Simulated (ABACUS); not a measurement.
BiTeBr under changes of volume

One of the cells (36.500 Å³/atom); the others are scaled copies at fixed shape and fractional positions:

```
Bi Te Br
1.0
     4.30963    0.00000    0.00000
    -2.15481    3.73224    0.00000
     0.00000    0.00000    6.80777
Bi Te Br
1 1 1
Direct
  0.00000 0.00000 0.00615
  0.33333 0.66667 0.26093
  0.66667 0.33333 0.73292
```

The cell is a database's computed one.

| Quantity | Value |
| --- | --- |
| Program | ABACUS 3.10.1 |
| Functional | PBEsol |
| Potentials or basis | PseudoDojo NC SR 0.4.1 PBEsol standard |
| Cutoff | 1129 eV |
| Density cutoff | 4517 eV |
| Basis | plane waves |
| k mesh | 7 × 7 × 4 |
| Occupations | fermi-dirac, width 0.05 eV |
| Spin | no spin polarisation |

```csv
volume (Å³/atom),energy over the lowest point (meV/atom),pressure (GPa),largest force (eV/Å)
34.310,6.66,1.7,0.515
35.040,1.14,0.7,0.310
35.770,0.00,-0.2,0.134
36.500,2.76,-1.0,0.114
37.230,8.99,-1.7,0.220
37.960,18.32,-2.4,0.370
38.690,?,?,?
```

Problem. What does the run at 38.690 Å³/atom give?

Solution. Energy over the lowest point 30.42 meV/atom; pressure -2.9 GPa; largest force 0.509 eV/Å.

Worked out: A Birch-Murnaghan fit of order 3 (a polynomial in V^(-2/3)) to the other rows has its minimum at 35.61 Å³/atom with B0 = V·E''(V) = 43 GPa and B' = 4.6 at fixed shape and positions, which overstates the stiffness. It gives 30.41 meV/atom at 38.690 Å³/atom, against the run's 30.42, and -dE/dV = -2.9 GPa, against -2.9.

Energies are extrapolated to zero smearing.

Caveats: this functional lacks dispersion, which binds the layers, so the pressure and a relaxed spacing across them are unreliable.

Timing: 7 timed runs behind this (PBEsol equation of state; inputs of 3 atoms) took 31 to 43 s of wall time each (median 32 s), on 4 MPI ranks of Intel Xeon Platinum 8259CL (Skylake/Cascade Lake). Launch command: `OMP_NUM_THREADS=1 mpirun -np 4 abacus > log`. The hosts were shared with other jobs.
